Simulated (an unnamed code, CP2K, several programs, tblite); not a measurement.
Energy against volume for RuSe2 (Pa-3) from a database of computed structures, at fixed shape and fractional coordinates, computed by several methods (PBE and r2SCAN, where shown, with plane waves in the unnamed code); the cell shown is that of r2SCAN. With free coordinates or axes held, a curve is too stiff, and on another method's shape its minimum isn't the method's own volume. Space group Pa-3 (No. 205), cubic; a = 5.971 Å in the conventional setting, 17.74 Å³ an atom. Around Ru lie 6 Se at 2.49 Å; around Se lie 1 Se at 2.48 Å and 3 Ru at 2.49 Å. (Simulation; spin polarisation is off.) Energies count from each curve's lowest point; fits are third-order Birch-Murnaghan.

```cif
data_structure
_symmetry_space_group_name_H-M 'Pa-3'
_symmetry_Int_Tables_number 205
_cell_length_a 5.9708
_cell_length_b 5.9708
_cell_length_c 5.9708
_cell_angle_alpha 90.000
_cell_angle_beta 90.000
_cell_angle_gamma 90.000
_cell_volume 212.86
loop_
_atom_site_label
_atom_site_type_symbol
_atom_site_symmetry_multiplicity
_atom_site_Wyckoff_symbol
_atom_site_fract_x
_atom_site_fract_y
_atom_site_fract_z
_atom_site_occupancy
Ru1 Ru 4 a 0.00000 0.50000 0.50000 1
Se1 Se 8 c 0.38025 0.11975 0.88025 1
```

**Question.** GFN1-xTB (tblite), on the shape of the cell shown, as a cluster of 96 atoms at the zone centre, gives

| V (Å³/atom) | E (meV/atom) |
| --- | --- |
| 15.610 | 51.12 |
| 16.674 | 0.00 |
| 17.738 | 3.18 |
| 18.803 | 44.76 |
| 19.867 | 114.12 |

What equilibrium volume and bulk modulus follow?

**Answer.** V₀ = 17.12 Å³ an atom and B₀ = 113 GPa.

**Question.** PBE/DZVP (CP2K), on the shape of the cell shown, gives
```tsv
V (Å³/atom)	E (meV/atom)
15.610	211.03
16.674	61.14
17.738	0.00
18.803	1.68
19.867	47.76
```
What equilibrium volume and bulk modulus follow?

**Answer.** V₀ = 18.22 Å³ an atom and B₀ = 137 GPa.

**Question.** r2SCAN, on the shape of its own relaxed cell, gives
```
V (Å³/atom)  E (meV/atom)
     16.674         33.58
     17.206          7.88
     17.738          0.00
     18.271          7.04
     18.803         26.54
```
What equilibrium volume and bulk modulus follow?

**Answer.** V₀ = 17.74 Å³ an atom and B₀ = 149 GPa.

**Question.** PBE, on the shape of its own relaxed cell, gives

| V (Å³/atom) | E (meV/atom) |
| --- | --- |
| 16.905 | 31.69 |
| 17.445 | 7.39 |
| 17.984 | 0.00 |
| 18.524 | 6.74 |
| 19.063 | 25.29 |

What equilibrium volume and bulk modulus follow?

**Answer.** V₀ = 17.98 Å³ an atom and B₀ = 140 GPa.

PBE/SZV (CP2K), on the shape of the cell shown:
```
V (Å³/atom)  E (meV/atom)
     15.610        650.99
     16.674        350.50
     17.738        160.32
     18.803         50.64
     19.867          0.00
```
The lowest point is an end point, so the minimum isn't bracketed.

Wall times, where recorded: PBE single point in the unnamed code (5 runs, 12 atoms), 6 to 6.9 s each on 2 threads; r2SCAN single point in the unnamed code (5 runs, 12 atoms), 13 to 15 s each on 2 threads. They ran on Intel Xeon Platinum 8488C (Sapphire Rapids). The times give a sense of scale. The hosts were shared, and the unnamed code was a development build.
